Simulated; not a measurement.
# Ti₂Ga: course of a relaxation

All numbers below come from DFT PBEsol, scalar-relativistic, plane waves, PAW. (420 eV cutoff, 12×12×8 k-mesh, Gaussian smearing of 0.10 eV, no spin polarisation)

What was changed: uniaxial strain along c, with a, b and atoms relaxed: -2.0 %.

Command:

```bash
dft run input.yaml --threads 1 --pin off --max-ram 2560MiB --backend cpu --events-out ev --progress --plain --runs-dir out
```

Input:

```yaml
crystal:
  lattice:
    - [4.4971905881, 0.0, 0.0]
    - [-2.2485952941, 3.894681295, 0.0]
    - [0.0, 0.0, 5.2786542623]
  atoms:
    - { symbol: Ti, position: [0.3333333333, 0.6666666667, 0.75] }
    - { symbol: Ti, position: [0.6666666667, 0.3333333333, 0.25] }
    - { symbol: Ti, position: [0.0, 0.0, 0.0] }
    - { symbol: Ti, position: [0.0, 0.0, 0.5] }
    - { symbol: Ga, position: [0.3333333333, 0.6666666667, 0.25] }
    - { symbol: Ga, position: [0.6666666667, 0.3333333333, 0.75] }
basis:
  ecutwfc: 420
kpoints:
  mp_grid: { grid: [12, 12, 8] }
hamiltonian:
  xc: pbesol
scf:
  occupations: { method: gaussian, width: 0.1 }
output:
  forces: true
  stress: true
  eigenvalues: true
  write_density: true
  write_potential: true
  elf: true
  volumetric_format: npy
relax:
  adjacent_minimum: "off"
  f_tol: 0.008
  max_steps: 40
  cell: { stress_tol: 0.015, fix: [c, angles] }
```

F is the free energy. Steps run on the plane waves of an earlier cell, but the last one, and at times one on the way, on a freshly chosen basis, so a repeated geometry can differ a little in energy. The held parts of the cell keep their stress, so P needn't end at zero.

Steps:

| step | F − F(1) (eV) | largest force component (eV/Å) | V (Å³/atom) | P (GPa) |
| --- | --- | --- | --- | --- |
| 1 | 0.0000 | 0.000 | 15.409 | 1.22 |
| 2 | -0.0002 | 0.000 | 15.363 | 1.64 |
| 3 | -0.0003 | 0.000 | 15.377 | 1.51 |
| 4 | -0.0002 | 0.000 | 15.377 | 1.51 |

Relaxed structure:

```xyz
6
Lattice="4.4924 0.0000 0.0000 -2.2462 3.8905 0.0000 0.0000 0.0000 5.2787" Properties=species:S:1:pos:R:3 pbc="T T T"
Ti    0.0000    2.5937    3.9590
Ti    2.2462    1.2968    1.3197
Ti    0.0000    0.0000    0.0000
Ti    0.0000    0.0000    2.6393
Ga    0.0000    2.5937    1.3197
Ga    2.2462    1.2968    3.9590
```

The structure is hexagonal, space group P6_3/mmc (No. 194). The conventional cell has a = 4.492 Å, b = 4.492 Å, c = 5.279 Å, α = 90.00°, β = 90.00°, γ = 120.00°. Around Ti (site symmetry -6m2) lie 5 Ga at 2.59 to 2.64 Å and 6 Ti at 2.91 Å. Ti (site symmetry -3m) is surrounded by 8 Ti at 2.64 to 2.91 Å and 6 Ga at 2.91 Å. Ga (site symmetry -6m2) is surrounded by 11 Ti at 2.59 to 2.91 Å.

The run converged. Time: 2.6 min on 1 thread of Intel(R) Xeon(R) Platinum 8488C (Sapphire Rapids) (shared host), peak memory 0.93 GiB.